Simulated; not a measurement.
Method: DFT PBE, scalar-relativistic, plane waves, PAW. All cells share a 420 eV cutoff and Γ-centred k meshes spaced at most about 0.3 Å⁻¹ (about 0.25 or finer for metals, 2π included). Cells run with spin keep no moment; the others have no spin polarisation.

Temperature and zero-point effects are left out.

Problem. Which of these relaxed structures of TiGe2 is the lowest in energy?
A.

```cif
data_structure
_symmetry_space_group_name_H-M 'P4_2/mnm'
_symmetry_Int_Tables_number 136
_cell_length_a 6.8919
_cell_length_b 6.8919
_cell_length_c 2.7673
_cell_angle_alpha 90.000
_cell_angle_beta 90.000
_cell_angle_gamma 90.000
_cell_volume 131.44
loop_
_atom_site_label
_atom_site_type_symbol
_atom_site_symmetry_multiplicity
_atom_site_Wyckoff_symbol
_atom_site_fract_x
_atom_site_fract_y
_atom_site_fract_z
_atom_site_occupancy
Ti1 Ti 2 a 0.00000 0.00000 0.00000 1
Ge1 Ge 4 f 0.26612 0.26612 0.00000 1
```

B.

```cif
data_structure
_symmetry_space_group_name_H-M 'I4/mmm'
_symmetry_Int_Tables_number 139
_cell_length_a 3.3760
_cell_length_b 3.3760
_cell_length_c 8.6399
_cell_angle_alpha 90.000
_cell_angle_beta 90.000
_cell_angle_gamma 90.000
_cell_volume 98.47
loop_
_atom_site_label
_atom_site_type_symbol
_atom_site_symmetry_multiplicity
_atom_site_Wyckoff_symbol
_atom_site_fract_x
_atom_site_fract_y
_atom_site_fract_z
_atom_site_occupancy
Ti1 Ti 2 a 0.00000 0.00000 0.00000 1
Ge1 Ge 4 e 0.50000 0.50000 0.16227 1
```

C.

```cif
data_structure
_symmetry_space_group_name_H-M 'P6_3/mmc'
_symmetry_Int_Tables_number 194
_cell_length_a 4.7600
_cell_length_b 4.7600
_cell_length_c 5.2596
_cell_angle_alpha 90.000
_cell_angle_beta 90.000
_cell_angle_gamma 120.000
_cell_volume 103.20
loop_
_atom_site_label
_atom_site_type_symbol
_atom_site_symmetry_multiplicity
_atom_site_Wyckoff_symbol
_atom_site_fract_x
_atom_site_fract_y
_atom_site_fract_z
_atom_site_occupancy
Ti1 Ti 2 c 0.33333 0.66667 0.25000 1
Ge1 Ge 2 d 0.33333 0.66667 0.75000 1
Ge2 Ge 2 a 0.00000 0.00000 0.00000 1
```

D.

```cif
data_structure
_symmetry_space_group_name_H-M 'P6_3/mmc'
_symmetry_Int_Tables_number 194
_cell_length_a 3.0153
_cell_length_b 3.0153
_cell_length_c 13.4727
_cell_angle_alpha 90.000
_cell_angle_beta 90.000
_cell_angle_gamma 120.000
_cell_volume 106.08
loop_
_atom_site_label
_atom_site_type_symbol
_atom_site_symmetry_multiplicity
_atom_site_Wyckoff_symbol
_atom_site_fract_x
_atom_site_fract_y
_atom_site_fract_z
_atom_site_occupancy
Ti1 Ti 2 c 0.33333 0.66667 0.25000 1
Ge1 Ge 4 f 0.33333 0.66667 0.59094 1
```

Solution. B. The next of these, C, lies 215 meV/atom higher. Forms: B MoSi2 (C11b) type, I4/mmm; C Ni2In type, P6_3/mmc; D 2H molybdenite type, P6_3/mmc; A P4_2/mnm. Counting Ge atoms around Ti (those within 1.25 times the shortest such distance or 1.15 times the sum of covalent radii; a plus sign parts nearer from farther groups): B has Ti 10; C has Ti 5+6; D has Ti 6; A has Ti 6. C holds Ge–Ge chains (shortest 2.63 Å) (bonds between like non-metal atoms; other contacts aren't counted). All come from invented guesses. The lowest form computed isn't among them: it has space group Fddd (No. 70), 16.2 Å³/atom, is reached from a cell as deposited in COD and lies 164 meV/atom below the best shown.

Cells relaxed within their symmetry can be saddle points. Some candidate types were left out of the draw beforehand, so a known form may be missing.
